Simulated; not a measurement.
LuAl3:

```
Lu Al
1.0
     4.16854    0.00000    0.00000
     0.00000    4.16854    0.00000
     0.00000    0.00000    4.16854
Lu Al
1 3
Direct
  0.00000 0.00000 0.00000
  0.50000 0.00000 0.50000
  0.50000 0.50000 0.00000
  0.00000 0.50000 0.50000
```

The cell comes from a database or a generator and needn't be the stable form of this composition.

- Program: an electronic-structure code
- Task: single point
- Functional: PBE
- Potentials or basis: built-in PAW
- Cutoff: 420 eV (not typed: the program's choice for these potentials)
- k mesh: 7 × 7 × 7
- Occupations: fermi-dirac, width 0.05 eV
- Spin: no spin polarisation

On this cell: pressure 1.0 GPa; largest force zero by symmetry; band gap on the k mesh none (metal or under the smearing width).

The same run follows on a disturbed copy (atoms moved at random, drawn with an rms of 0.05 Å):

```
Lu Al
1.0
     4.16854    0.00000    0.00000
     0.00000    4.16854    0.00000
     0.00000    0.00000    4.16854
Lu Al
1 3
Direct
  0.99189 0.00755 0.99617
  0.49428 0.99417 0.50082
  0.50187 0.50462 0.99026
  0.99553 0.51469 0.50432
```

Q: What changes?

A: The energy (extrapolated to zero smearing) moves by +5.9 meV/atom; pressure 1.2 GPa; largest force 0.377 eV/Å; band gap on the k mesh none (metal or under the smearing width).

Forces on the atoms (eV/Å):
```
Lu   0.268  0.045  0.247
Al  -0.038  0.229 -0.159
Al  -0.249  0.002  0.167
Al   0.020 -0.276 -0.255
```

Stress tensor (GPa, compression positive):
```
 1.17 -0.03 -0.03
-0.03  1.23 -0.04
-0.03 -0.04  1.13
```

Time and hardware: of two timed runs behind this (PBE single point; inputs of 4 atoms), the shorter took 1.9 s of wall time and the longer 22 s, on 2 threads of Intel Xeon at 2.7 GHz. Launch command: `dft run input.yaml --threads 2 --pin off --max-ram 5120MiB --backend cpu --events-out ev --progress --plain --runs-dir out`. The hosts were shared with other jobs. The program was a development build.
